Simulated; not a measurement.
# V2N: a relaxation, part 2 of 3

The task: find the equilibrium cell of V2N.

DFT PBE, scalar-relativistic, plane waves, PAW. The steps go on from the part before.

**3. Full relaxation**

input.yaml

```yaml
crystal:
  lattice:
    - [4.8872190803, 0.0, 0.0]
    - [-2.4436095402, 4.2324558774, 0.0]
    - [0.0, 0.0, 4.52632296]
  atoms:
    - { symbol: V, position: [0.66220112, 0.0, 0.75541129] }
    - { symbol: V, position: [0.66220112, 0.66220112, 0.24458871] }
    - { symbol: V, position: [0.0, 0.33779888, 0.24458871] }
    - { symbol: V, position: [0.0, 0.66220112, 0.75541129] }
    - { symbol: V, position: [0.33779888, 0.33779888, 0.75541129] }
    - { symbol: V, position: [0.33779888, 0.0, 0.24458871] }
    - { symbol: "N", position: [0.0, 0.0, 0.0] }
    - { symbol: "N", position: [0.33333333, 0.66666667, 0.5] }
    - { symbol: "N", position: [0.66666667, 0.33333333, 0.5] }
basis:
  ecutwfc: 420
kpoints:
  mp_grid: { grid: [12, 12, 8] }
hamiltonian:
  xc: pbe
scf:
  occupations: { method: gaussian, width: 0.1 }
output:
  forces: true
  stress: true
  eigenvalues: true
relax:
  adjacent_minimum: "off"
  f_tol: 0.005
  max_steps: 80
  cell: { stress_tol: 0.05 }
```

The run is started by

```bash
> dft run input.yaml --threads 2 --pin off --max-ram 5120MiB --backend cpu --events-out ev --progress --plain --runs-dir out
```

Output:

```text
Warning: RAYON_NUM_THREADS=2 ignored (pool sized by the plan → 2); use --threads N
Engine: dft, x86_64-unknown-linux-gnu
Pseudopotentials: kind: paw
Pseudopotential: V, paw, valence charge 13, recommended cutoff 420 eV (normal), V.paw
Pseudopotential: N, paw, valence charge 5, recommended cutoff 420 eV (normal), N.paw
Functional definition: PBE
  parameter kappa = 0.804
  parameter beta = 0.06672455060314922
  exchange = pbe_x(kappa = kappa, mu = beta*pi^2/3)
  correlation = pbe_c(beta = beta)
Crystal: 9 atoms, lattice volume = 93.627 Å³
Basis set: ecut = 420 eV, 1845 PW (Γ), exchange–correlation on 72×72×64 points (8 copies of the dense FFT grid, shifted against one another)
Bands: 56, of which v1, the nominal top of the filled ones, is band 47 counted from 1 (46 counted from 0)
Symmetry: 12 space group operations
Space group: P-31m (ITA 162), of the structure as read, at distance tolerance 4.5e-5 Å
k-points: 131 of 1152
Non-local potential: V, projectors of the file, l = 0: 3, l = 1: 2, l = 2: 3, l = 3: 1
Non-local potential: N, projectors of the file, l = 0: 2, l = 1: 2, l = 2: 1
PAW form: soft (Blöchl's): semilocal exchange-correlation on the pseudo side does not see the compensation charge
PAW one-centre angular grid: V, 590 points (default); XC on 64 Gauss nodes
PAW one-centre angular grid: N, 110 points (default); XC on 64 Gauss nodes
Initial density: superposition of atomic densities (neutral atoms: chi_scale 0, normalization atom), corrected by the library's trained network
Initial wavefunctions: pseudopotential atomic-orbital guess
Functional: x = pbe(κ = 0.804, μ = 0.2195149727645171), c = pbe(β = 0.06672455060314922)
SCF iter   1: F=—  HF=-18635.275225 eV  |F-HF|=—  |Δ(HF+E_count)|=         —  Δρ=8.10e-3  dr2=4.29e-2  ethr=1.77e-3  ⟨swp⟩=5.2  Hψ=24449  notcnv=0
preconditioner: auto → Kerker (q_TF=auto, 2.725 Å⁻¹)  [metal: Δε(μ)=0.006 eV  Ē_g=6.452 eV  σ=0.100 eV  W_gap=0.03  n_scr=26 (ndim 8)  ℏωp=25.7 eV  f_vac=0.000  D(μ)=4.90/eV (n_scr^D=46)]
SCF iter   2: F=—  HF=-18635.267471 eV  |F-HF|=—  |Δ(HF+E_count)|=   7.75e-3  Δρ=4.01e-3  dr2=1.16e-2  ethr=4.62e-5  ⟨swp⟩=2.1  Hψ=10555  notcnv=0  defer=1
SCF iter   3: F=—  HF=-18635.265658 eV  |F-HF|=—  |Δ(HF+E_count)|=   1.81e-3  Δρ=9.77e-4  dr2=1.26e-3  ethr=1.24e-5  ⟨swp⟩=2.0  Hψ=9164  notcnv=0  defer=1
SCF iter   4: F=—  HF=-18635.265404 eV  |F-HF|=—  |Δ(HF+E_count)|=   2.54e-4  Δρ=2.68e-4  dr2=1.11e-4  ethr=1.35e-6  ⟨swp⟩=2.0  Hψ=9316  notcnv=0  defer=1
SCF iter   5: F=—  HF=-18635.265378 eV  |F-HF|=—  |Δ(HF+E_count)|=   2.69e-5  Δρ=1.12e-4  dr2=9.80e-6  ethr=1.19e-7  ⟨swp⟩=2.0  Hψ=9978  notcnv=0  defer=1
SCF iter   6: F=—  HF=-18635.265427 eV  |F-HF|=—  |Δ(HF+E_count)|=   4.97e-5  Δρ=3.18e-5  dr2=9.84e-7  ethr=1.05e-8  ⟨swp⟩=2.0  Hψ=9935  notcnv=0  defer=1
SCF iter   7: F=—  HF=-18635.265427 eV  |F-HF|=—  |Δ(HF+E_count)|=   1.38e-7  Δρ=1.25e-5  dr2=1.19e-7  ethr=1.06e-9  ⟨swp⟩=2.7  Hψ=12738  notcnv=0  defer=1
SCF iter   8: F=-18635.265427 eV  HF=-18635.265427 eV  |F-HF|=2.03e-9  |Δ(HF+E_count)|=   1.25e-8  Δρ=2.87e-6  dr2=5.76e-9  ethr=1.08e-10  ⟨swp⟩=9.0  Hψ=25382  notcnv=0
SCF 1 converged in 8 iterations: F = -18635.265427 eV  dr2 = 5.76e-9
relax step   1: F+E_penalty+E_count = -18635.26542717 eV  Δ(F+E_penalty+E_count) = +0.000e0 eV  max|allowed force component| = 1.239e-1 eV/Å  Δτ_max = 0.0000 Å  P = +1.919 GPa  Ω = 93.627 Å³  (8 SCF iters, dr2 threshold 1.00e-7 eV, accepted)
Crystal: 9 atoms, lattice volume = 94.259 Å³
Initial density: handed on by an earlier stage of this run
Initial wavefunctions: those handed on with the density
iter 1 solved again at ethr=1.70e-5 eV; its pass at ethr=3.10e-3 eV (dr2=1.58e-2 eV) is discarded
SCF iter   1: F=—  HF=-18635.278718 eV  |F-HF|=—  |Δ(HF+E_count)|=         —  Δρ=2.48e-3  dr2=1.47e-2  ethr=1.70e-5  ⟨swp⟩=1.4  Hψ=27989  notcnv=0
preconditioner: auto → Kerker (q_TF=auto, 2.722 Å⁻¹)  [metal: Δε(μ)=0.003 eV  Ē_g=6.409 eV  σ=0.100 eV  W_gap=0.01  n_scr=26 (ndim 8)  ℏωp=25.7 eV  f_vac=0.000  D(μ)=4.85/eV (n_scr^D=46)]
SCF iter   2: F=—  HF=-18635.276499 eV  |F-HF|=—  |Δ(HF+E_count)|=   2.22e-3  Δρ=1.58e-3  dr2=7.41e-3  ethr=1.58e-5  ⟨swp⟩=1.0  Hψ=7336  notcnv=0
SCF iter   3: F=—  HF=-18635.274432 eV  |F-HF|=—  |Δ(HF+E_count)|=   2.07e-3  Δρ=4.86e-4  dr2=2.67e-4  ethr=7.97e-6  ⟨swp⟩=2.0  Hψ=9893  notcnv=0
SCF iter   4: F=—  HF=-18635.274429 eV  |F-HF|=—  |Δ(HF+E_count)|=   3.82e-6  Δρ=1.45e-4  dr2=1.41e-5  ethr=2.87e-7  ⟨swp⟩=2.0  Hψ=10262  notcnv=0
SCF iter   5: F=—  HF=-18635.274429 eV  |F-HF|=—  |Δ(HF+E_count)|=   5.13e-7  Δρ=5.72e-5  dr2=2.66e-6  ethr=1.52e-8  ⟨swp⟩=2.0  Hψ=9915  notcnv=0
SCF iter   6: F=-18635.274429 eV  HF=-18635.274429 eV  |F-HF|=6.76e-8  |Δ(HF+E_count)|=   4.24e-7  Δρ=1.49e-5  dr2=2.17e-7  ethr=9.68e-10  ⟨swp⟩=6.3  Hψ=28909  notcnv=0
SCF 2 converged in 6 iterations: F = -18635.274429 eV  dr2 = 2.17e-7
relax step   2: F+E_penalty+E_count = -18635.27442863 eV  Δ(F+E_penalty+E_count) = -9.001e-3 eV  max|allowed force component| = 4.785e-2 eV/Å  Δτ_max = 0.0102 Å  P = +0.207 GPa  Ω = 94.259 Å³  energy of the carried Pulay correction = -1.538e-3 eV  (6 SCF iters, dr2 threshold 9.00e-7 eV, accepted)
Crystal: 9 atoms, lattice volume = 94.387 Å³
iter 1 solved again at ethr=2.90e-6 eV; its pass at ethr=3.10e-3 eV (dr2=2.69e-3 eV) is discarded
SCF iter   1: F=—  HF=-18635.275727 eV  |F-HF|=—  |Δ(HF+E_count)|=         —  Δρ=1.04e-3  dr2=2.52e-3  ethr=2.90e-6  ⟨swp⟩=1.9  Hψ=27253  notcnv=0
preconditioner: auto → Kerker (q_TF=auto, 2.722 Å⁻¹)  [metal: Δε(μ)=0.012 eV  Ē_g=6.407 eV  σ=0.100 eV  W_gap=0.07  n_scr=26 (ndim 8)  ℏωp=25.6 eV  f_vac=0.000  D(μ)=4.77/eV (n_scr^D=46)]
SCF iter   2: F=—  HF=-18635.275355 eV  |F-HF|=—  |Δ(HF+E_count)|=   3.73e-4  Δρ=6.75e-4  dr2=1.30e-3  ethr=2.71e-6  ⟨swp⟩=1.0  Hψ=7340  notcnv=0
SCF iter   3: F=—  HF=-18635.274973 eV  |F-HF|=—  |Δ(HF+E_count)|=   3.81e-4  Δρ=9.99e-5  dr2=8.24e-6  ethr=1.40e-6  ⟨swp⟩=2.0  Hψ=9878  notcnv=0
SCF iter   4: F=—  HF=-18635.275032 eV  |F-HF|=—  |Δ(HF+E_count)|=   5.90e-5  Δρ=3.82e-5  dr2=1.22e-6  ethr=8.86e-9  ⟨swp⟩=2.0  Hψ=10308  notcnv=0
iter 5 did not close the SCF: its close was put off for the readings that it lacked (scf_convergence_deferred on its scf_iter line)
SCF iter   5: F=-18635.275032 eV  HF=-18635.275032 eV  |F-HF|=9.26e-8  |Δ(HF+E_count)|=   1.09e-7  Δρ=1.21e-5  dr2=1.65e-7  ethr=1.31e-9  ⟨swp⟩=2.0  Hψ=9968  notcnv=0
SCF iter   6: F=-18635.275032 eV  HF=-18635.275032 eV  |F-HF|=5.37e-9  |Δ(HF+E_count)|=   2.54e-8  Δρ=3.70e-6  dr2=1.19e-8  ethr=1.77e-10  ⟨swp⟩=2.5  Hψ=23843  notcnv=0
SCF 3 converged in 6 iterations: F = -18635.275032 eV  dr2 = 1.19e-8
relax step   3: F+E_penalty+E_count = -18635.27503224 eV  Δ(F+E_penalty+E_count) = -6.036e-4 eV  max|allowed force component| = 9.546e-3 eV/Å  Δτ_max = 0.0046 Å  P = -0.093 GPa  Ω = 94.387 Å³  energy of the carried Pulay correction = -1.848e-3 eV  (6 SCF iters, dr2 threshold 1.70e-7 eV, accepted)
Crystal: 9 atoms, lattice volume = 94.368 Å³
iter 1 solved again at ethr=5.54e-8 eV; its pass at ethr=3.10e-3 eV (dr2=5.15e-5 eV) is discarded
SCF iter   1: F=—  HF=-18635.275054 eV  |F-HF|=—  |Δ(HF+E_count)|=         —  Δρ=1.71e-4  dr2=4.87e-5  ethr=5.54e-8  ⟨swp⟩=2.0  Hψ=28892  notcnv=0
preconditioner: auto → Kerker (q_TF=auto, 2.722 Å⁻¹)  [metal: Δε(μ)=0.011 eV  Ē_g=6.408 eV  σ=0.100 eV  W_gap=0.06  n_scr=26 (ndim 8)  ℏωp=25.6 eV  f_vac=0.000  D(μ)=4.75/eV (n_scr^D=46)]
SCF iter   2: F=—  HF=-18635.275125 eV  |F-HF|=—  |Δ(HF+E_count)|=   7.11e-5  Δρ=8.90e-5  dr2=1.94e-5  ethr=5.24e-8  ⟨swp⟩=2.0  Hψ=8172  notcnv=0
SCF iter   3: F=—  HF=-18635.275108 eV  |F-HF|=—  |Δ(HF+E_count)|=   1.72e-5  Δρ=3.70e-5  dr2=3.07e-6  ethr=2.08e-8  ⟨swp⟩=2.0  Hψ=8791  notcnv=0
SCF iter   4: F=—  HF=-18635.275107 eV  |F-HF|=—  |Δ(HF+E_count)|=   8.44e-7  Δρ=1.05e-5  dr2=1.05e-7  ethr=3.30e-9  ⟨swp⟩=2.0  Hψ=10005  notcnv=0
iter 5 did not close the SCF: its close was put off for the readings that it lacked (scf_convergence_deferred on its scf_iter line)
SCF iter   5: F=-18635.275107 eV  HF=-18635.275107 eV  |F-HF|=3.80e-9  |Δ(HF+E_count)|=   1.79e-8  Δρ=3.90e-6  dr2=1.16e-8  ethr=1.13e-10  ⟨swp⟩=2.0  Hψ=10324  notcnv=0
SCF iter   6: F=-18635.275107 eV  HF=-18635.275107 eV  |F-HF|=6.22e-10  |Δ(HF+E_count)|=   1.31e-9  Δρ=1.01e-6  dr2=1.22e-9  ethr=1.25e-11  ⟨swp⟩=2.0  Hψ=21214  notcnv=0
SCF 4 converged in 6 iterations: F = -18635.275107 eV  dr2 = 1.22e-9
relax step   4: F+E_penalty+E_count = -18635.27510698 eV  Δ(F+E_penalty+E_count) = -7.474e-5 eV  max|allowed force component| = 1.519e-3 eV/Å  Δτ_max = 0.0006 Å  P = -0.030 GPa  Ω = 94.368 Å³  energy of the carried Pulay correction = -1.801e-3 eV  (6 SCF iters, dr2 threshold 3.48e-8 eV, accepted)
Crystal: 9 atoms, lattice volume = 94.357 Å³
iter 1 solved again at ethr=2.82e-9 eV; its pass at ethr=3.10e-3 eV (dr2=2.62e-6 eV) is discarded
SCF iter   1: F=—  HF=-18635.275072 eV  |F-HF|=—  |Δ(HF+E_count)|=         —  Δρ=4.33e-5  dr2=2.59e-6  ethr=2.82e-9  ⟨swp⟩=2.3  Hψ=31648  notcnv=0
preconditioner: auto → Kerker (q_TF=auto, 2.722 Å⁻¹)  [metal: Δε(μ)=0.010 eV  Ē_g=6.408 eV  σ=0.100 eV  W_gap=0.06  n_scr=26 (ndim 8)  ℏωp=25.6 eV  f_vac=0.000  D(μ)=4.75/eV (n_scr^D=46)]
SCF iter   2: F=—  HF=-18635.275136 eV  |F-HF|=—  |Δ(HF+E_count)|=   6.43e-5  Δρ=1.72e-5  dr2=5.03e-7  ethr=2.78e-9  ⟨swp⟩=2.0  Hψ=9279  notcnv=0
SCF iter   3: F=—  HF=-18635.275136 eV  |F-HF|=—  |Δ(HF+E_count)|=   9.88e-8  Δρ=7.21e-6  dr2=9.59e-8  ethr=5.40e-10  ⟨swp⟩=2.0  Hψ=9048  notcnv=0
SCF iter   4: F=—  HF=-18635.275136 eV  |F-HF|=—  |Δ(HF+E_count)|=   2.67e-8  Δρ=2.60e-6  dr2=9.45e-9  ethr=1.03e-10  ⟨swp⟩=2.0  Hψ=9765  notcnv=0
iter 5 did not close the SCF: its close was put off for the readings that it lacked (scf_convergence_deferred on its scf_iter line)
SCF iter   5: F=-18635.275136 eV  HF=-18635.275136 eV  |F-HF|=2.36e-10  |Δ(HF+E_count)|=   2.18e-9  Δρ=9.71e-7  dr2=6.09e-10  ethr=1.02e-11  ⟨swp⟩=2.0  Hψ=10130  notcnv=0
SCF iter   6: F=-18635.275136 eV  HF=-18635.275136 eV  |F-HF|=2.91e-11  |Δ(HF+E_count)|=  4.37e-11  Δρ=2.25e-7  dr2=5.00e-11  ethr=1.00e-12  ⟨swp⟩=2.0  Hψ=20445  notcnv=0
SCF 5 converged in 6 iterations: F = -18635.275136 eV  dr2 = 5.00e-11
relax step   5: F+E_penalty+E_count = -18635.27513605 eV  Δ(F+E_penalty+E_count) = -2.907e-5 eV  max|allowed force component| = 6.925e-4 eV/Å  Δτ_max = 0.0001 Å  P = +0.001 GPa  Ω = 94.357 Å³  energy of the carried Pulay correction = -1.775e-3 eV  (6 SCF iters, dr2 threshold 7.29e-9 eV, accepted)
Initial wavefunctions: pseudopotential atomic-orbital guess (no wavefunctions were taken with the density)
iter 1 solved again at ethr=3.51e-7 eV; its pass at ethr=3.10e-3 eV (dr2=3.27e-4 eV) is discarded
SCF iter   1: F=—  HF=-18635.276883 eV  |F-HF|=—  |Δ(HF+E_count)|=         —  Δρ=5.57e-5  dr2=2.43e-7  ethr=3.51e-7  ⟨swp⟩=3.5  Hψ=42847  notcnv=0
eigensolver tolerance schedule: the retry pair's looser diagonalisation over-reported the residual by 1341.67 of it (diagonalisation noise at 0.18 of the residual, at the tolerance the schedule requests for it); recorded, not acted on — ethr = c·dr2/N_el stays at c = 1.0e-1
preconditioner: auto → Kerker (q_TF=auto, 2.722 Å⁻¹)  [metal: Δε(μ)=0.010 eV  Ē_g=6.407 eV  σ=0.100 eV  W_gap=0.06  n_scr=26 (ndim 8)  ℏωp=25.6 eV  f_vac=0.000  D(μ)=4.75/eV (n_scr^D=46)]
SCF iter   2: F=—  HF=-18635.276954 eV  |F-HF|=—  |Δ(HF+E_count)|=   7.08e-5  Δρ=2.86e-5  dr2=6.60e-8  ethr=2.62e-10  ⟨swp⟩=2.3  Hψ=10590  notcnv=0
SCF iter   3: F=—  HF=-18635.276955 eV  |F-HF|=—  |Δ(HF+E_count)|=   9.60e-7  Δρ=5.34e-6  dr2=2.50e-9  ethr=7.10e-11  ⟨swp⟩=2.0  Hψ=9833  notcnv=0
iter 4 did not close the SCF: its close was put off for the readings that it lacked (scf_convergence_deferred on its scf_iter line)
SCF iter   4: F=-18635.276955 eV  HF=-18635.276955 eV  |F-HF|=1.09e-10  |Δ(HF+E_count)|=   2.53e-8  Δρ=5.47e-7  dr2=6.09e-11  ethr=2.68e-12  ⟨swp⟩=2.0  Hψ=12680  notcnv=0
iter 5 did not close the SCF: its close was put off for the readings that it lacked (scf_convergence_deferred on its scf_iter line)
SCF iter   5: F=-18635.276955 eV  HF=-18635.276955 eV  |F-HF|=2.18e-11  |Δ(HF+E_count)|=  1.35e-10  Δρ=2.43e-7  dr2=4.08e-11  ethr=1.00e-12  ⟨swp⟩=1.0  Hψ=7336  notcnv=0
iter 6 did not close the SCF: its close was put off for the readings that it lacked (scf_convergence_deferred on its scf_iter line)
SCF iter   6: F=-18635.276955 eV  HF=-18635.276955 eV  |F-HF|=3.64e-12  |Δ(HF+E_count)|=  3.64e-12  Δρ=7.39e-8  dr2=5.08e-12  ethr=1.00e-12  ⟨swp⟩=1.0  Hψ=7336  notcnv=0
iter 7 did not close the SCF: its close was put off for the readings that it lacked (scf_convergence_deferred on its scf_iter line)
SCF iter   7: F=-18635.276955 eV  HF=-18635.276955 eV  |F-HF|=3.64e-12  |Δ(HF+E_count)|=    0.00e0  Δρ=2.02e-8  dr2=2.88e-13  ethr=1.00e-12  ⟨swp⟩=1.0  Hψ=7336  notcnv=0
SCF iter   8: F=-18635.276955 eV  HF=-18635.276955 eV  |F-HF|=0.00e0  |Δ(HF+E_count)|=  3.64e-12  Δρ=5.15e-9  dr2=3.29e-14  ethr=1.00e-12  ⟨swp⟩=2.1  Hψ=16232  notcnv=0
SCF 6 converged in 8 iterations: F = -18635.276955 eV  dr2 = 3.29e-14
relax step   6: F+E_penalty+E_count = -18635.27695528 eV  Δ(F+E_penalty+E_count) = -1.819e-3 eV  max|allowed force component| = 6.980e-4 eV/Å  Δτ_max = 0.0000 Å  P = +0.028 GPa  Ω = 94.357 Å³  stress off target by 2.83e-2 GPa  SCF on the basis re-selected at this cell (its energy is not comparable with the rows above)  (8 SCF iters)
basis re-selected at this cell: Δ(F+E_penalty+E_count) = -1.819e-3 eV, ΔP = +0.027 GPa vs the last step (what re-selecting the basis moved, of the pressure what is left beyond the Pulay correction that the steps carried, after the strain that the cell walked since its last selection, with what the two solves' SCF thresholds leave and, on support functions, any second-order correction that the steps lacked; it is no measure of the basis error at this ecutwfc). This SCF's stress stands 2.83e-2 GPa from its target on what of the cell is left free (relax.cell.stress_tol is 5.00e-2 GPa) and its largest allowed force component is 6.98e-4 eV/Å (relax.f_tol is 5.00e-3 eV/Å): within both
SCF converged after 8 iterations
Free energy (F): -18635.276955 eV
Harris-Foulkes:  -18635.276955 eV  (|F-HF|=0.00e0)
Internal energy: -18635.253217 eV  (E = F + TS)
E sigma→0 (E₀):  -18635.265086 eV
Entropy (-TS):   -0.023739 eV (-2.638 meV/atom)
Fermi energy:    17.288882 eV
--- Per-component energies (eV) ---
  E_band       = -790.891487
  E_kinetic    = 2421.346457
  E_local      = -5823.112227  (includes V_loc(G=0)·N_el)
  E_nonlocal   = -145.335446
  E_hartree    = 2612.178985
  E_xc         = -967.965297
  E_vxc        = -1228.554830  (∫ρ·V_xc dr)
  E_paw        = -7055.673465  (= ΣΔE_a)
  E_vpaw       = -1239.595475  (= ΣTr[D̂ρ^β])
  E_aug_tail   = 0.002064  (compensation charges beyond the density's cutoff)
  E_ewald      = -9676.694288
  E_smearing   = -0.023739  (= −TS)
  E_closure    = -0.000000  (closes the sum)
  Σ components = -18635.276955   (vs F -18635.276955, Δ=0.00e0)
--- Forces (eV/Å), atoms counted from 1 ---
  atom   1  V     -0.00055359    -0.00000000    -0.00069804
  atom   2  V     -0.00027679    -0.00047942     0.00069804
  atom   3  V     -0.00027679     0.00047942     0.00069804
  atom   4  V      0.00027679    -0.00047942    -0.00069804
  atom   5  V      0.00027679     0.00047942    -0.00069804
  atom   6  V      0.00055359     0.00000000     0.00069804
  atom   7  N     -0.00000000    -0.00000000    -0.00000000
  atom   8  N     -0.00000000     0.00000000    -0.00000000
  atom   9  N      0.00000000    -0.00000000     0.00000000
  max |Σ_I F_I| component: 5.85e-18 eV/Å
--- Stress (GPa, compression-positive) ---
        0.028321      -0.000000      -0.000000
       -0.000000       0.028321       0.000000
        0.000000       0.000000       0.027044
  P = ⅓ Tr σ = 0.0279 GPa (0.279 kbar)
--- Band table (eV; the first three rows and the last of 131) ---
  k-point 0: bands = ["-47.3469", "-47.2305", "-47.2147", "-47.2147", "-47.2118", "-47.2118", "-21.6794", "-21.4242", "-21.2970", "-21.2970", "-21.2914", "-21.2914", "-21.1906", "-21.1714", "-21.1567", "-21.1160", "-21.1160", "-21.0893", "-21.0893", "-20.8682", "-20.8682", "-20.8005", "-20.8005", "-20.7690", "0.2104", "1.5849", "1.8187", "9.9199", "10.6245", "10.6245", "11.1111", "11.1111", "11.6936", "11.7681", "11.7681", "12.0077", "13.0512", "14.8572", "15.2964", "15.2964", "15.9487", "15.9649", "15.9649", "16.7105", "16.9387", "16.9387", "17.0441", "17.0441", "17.4499", "17.4499", "17.4898", "18.7502", "18.7502", "18.8409", "19.0337", "19.0337"]
  k-point 1: bands = ["-47.3425", "-47.2349", "-47.2147", "-47.2147", "-47.2117", "-47.2117", "-21.6576", "-21.4157", "-21.3678", "-21.3678", "-21.2269", "-21.2269", "-21.1994", "-21.1877", "-21.1487", "-21.1487", "-21.1450", "-21.0561", "-21.0561", "-20.8660", "-20.8660", "-20.7958", "-20.7958", "-20.7885", "0.2682", "1.5872", "1.7635", "9.9425", "10.4328", "10.4328", "11.3099", "11.3099", "11.6649", "11.7616", "11.7616", "11.7657", "13.3732", "14.9409", "15.3568", "15.3568", "15.9153", "15.9403", "15.9403", "16.6519", "16.7444", "16.7444", "17.2460", "17.2460", "17.4440", "17.6051", "17.6051", "18.6495", "18.6574", "18.6574", "19.0021", "19.0021"]
  k-point 2: bands = ["-47.3300", "-47.2476", "-47.2148", "-47.2148", "-47.2116", "-47.2116", "-21.5962", "-21.4308", "-21.4308", "-21.3918", "-21.2342", "-21.2241", "-21.2205", "-21.2205", "-21.1381", "-21.1381", "-21.1123", "-21.0241", "-21.0241", "-20.8628", "-20.8628", "-20.8417", "-20.7825", "-20.7825", "0.4301", "1.5929", "1.6079", "10.0080", "10.1691", "10.1691", "11.3746", "11.5280", "11.5280", "11.5990", "11.8114", "11.8114", "14.0045", "15.1580", "15.5095", "15.5095", "15.8541", "15.9105", "15.9105", "16.4840", "16.5264", "16.5264", "17.2162", "17.5495", "17.5495", "17.9094", "17.9094", "18.2654", "18.5221", "18.5221", "18.8801", "18.8801"]
  k-point 130: bands = ["-47.2704", "-47.2704", "-47.2674", "-47.2085", "-47.2085", "-47.2056", "-21.5502", "-21.4140", "-21.4140", "-21.3243", "-21.3243", "-21.2924", "-21.2924", "-21.1963", "-21.1077", "-21.0423", "-21.0423", "-21.0241", "-20.9732", "-20.9506", "-20.9506", "-20.9059", "-20.7581", "-20.7581", "1.2148", "1.2148", "1.2477", "9.9859", "9.9859", "10.0292", "11.2400", "11.2400", "11.4433", "12.1130", "12.2631", "12.2631", "14.3344", "14.3344", "14.7763", "14.9153", "15.1214", "15.1214", "16.0926", "16.1023", "16.1023", "17.9485", "17.9485", "18.0768", "18.1736", "18.2297", "18.2297", "18.5372", "18.5372", "18.6415", "19.0539", "19.1371"]
--- Relaxed structure (5 steps of the walk, 5 accepted, 1 SCFs on fresh bases) ---
  F+E_penalty+E_count = -18635.27695528 eV   max|allowed force component| = 6.980e-4 eV/Å   (the final SCF, on the basis selected at the relaxed cell)
  cell:  # Å, volume = 94.3568 Å³
    - [4.90081032709385, 2.8947796010027815e-11, 5.3379813678891844e-30]
    - [-2.450405163571994, 4.244226242377924, -7.826268028996816e-19]
    - [9.887440516331724e-30, -8.369660002788576e-19, 4.536351515834518]
  atoms:
    - { symbol: V, position: [0.664384646626477, 1.2057126634260614e-19, 0.7529884360816942] }
    - { symbol: V, position: [0.6643846466264771, 0.6643846466264772, 0.2470115639183059] }
    - { symbol: V, position: [8.329108232051916e-17, 0.335615353373523, 0.2470115639183059] }
    - { symbol: V, position: [5.558539629780285e-17, 0.6643846466264773, 0.7529884360816942] }
    - { symbol: V, position: [0.3356153533735229, 0.3356153533735229, 0.7529884360816942] }
    - { symbol: V, position: [0.33561535337352283, -1.6066876966314084e-19, 0.2470115639183059] }
    - { symbol: N, position: [1.986299381628067e-20, -2.004875281387582e-20, -3.060695082660136e-20] }
    - { symbol: N, position: [0.33333333333333337, 0.6666666666666667, 0.5000000000000001] }
    - { symbol: N, position: [0.6666666666666666, 0.33333333333333337, 0.5000000000000001] }
```

Wall time 2.2 min (2 threads of Intel Xeon at 2.70GHz, shared host); peak memory 0.81 GiB.

Relaxation path:

| step | E - E(step 1) (eV/cell) | largest force component (eV/Å) | pressure (GPa) | volume (Å³) |
| --- | --- | --- | --- | --- |
| 1 | 0.0000 | 0.1239 | 1.92 | 93.63 |
| 2 | -0.0090 | 0.0479 | 0.21 | 94.26 |
| 3 | -0.0096 | 0.0095 | -0.09 | 94.39 |
| 4 | -0.0097 | 0.0015 | -0.03 | 94.37 |
| 5 | -0.0097 | 0.0007 | 0.00 | 94.36 |
| 6 | -0.0115 | 0.0007 | 0.03 | 94.36 |

Step 1 is the start. Step 6 repeats the geometry before it on a plane-wave basis chosen anew for that cell, so its energy need not be comparable with the rows above.

|  | before | after | change |
| --- | --- | --- | --- |
| a (Å) | 4.887 | 4.901 | +0.3 % |
| b (Å) | 4.887 | 4.901 | +0.3 % |
| c (Å) | 4.526 | 4.536 | +0.2 % |
| volume (Å³/atom) | 10.40 | 10.48 | +0.8 % |
| shortest distance (Å) | 1.988 | 1.990 | +0.1 % |
| space group (0.01 Å) | P-31m | P-31m | same |

The run keeps the 12 symmetry operations of the start, so it could not have lowered the symmetry.

(Part 2 of 3 ends here.)
